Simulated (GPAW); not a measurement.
The system is Bi.

```
Bi
1.0
    -1.98143    1.98143    1.98143
     1.98143   -1.98143    1.98143
     1.98143    1.98143   -1.98143
Bi
1
Cartesian
  0.0000 0.0000 0.0000
```

This isn't the form of Bi at room conditions, which is rhombohedral.

- Program: GPAW 26.7.0
- Task: relaxation of cell and atoms
- Functional: PBEsol
- Potentials or basis: PAW data sets generated in the run's folder for this functional
- Cutoff: 600 eV
- Basis: pw
- k mesh: 9 × 9 × 9
- Occupations: fermi-dirac, width 0.05 eV
- Spin: no spin polarisation

At the start: pressure -2.1 GPa; volume 31.12 Å³/atom.

Question: Where does the relaxation end?

Answer: Over 3 steps the energy falls by 7.2 meV/atom and the volume is 29.95 Å³/atom (-3.8 %); space group Im-3m (No. 229, to 0.05 Å).

The path:
| step | energy change (eV) | largest force (eV/Å) | pressure (GPa) | volume (Å³) |
| --- | --- | --- | --- | --- |
| 1 | 0.0000 | 0.0000 | -2.08 | 31.12 |
| 2 | -0.0053 | 0.0000 | -1.16 | 30.58 |
| 3 | -0.0072 | 0.0000 | 0.04 | 29.95 |

Final structure:
```
Bi
1.0
    -1.95634    1.95634    1.95634
     1.95634   -1.95634    1.95634
     1.95634    1.95634   -1.95634
Bi
1
Direct
  0.00000 0.00000 0.00000
```

Caveat: the real-space grid changes only in steps as the cell moves.

Timing: the PBEsol cell relaxation behind this took 28 s on one thread of Arm Neoverse V1. The host was shared with other jobs.
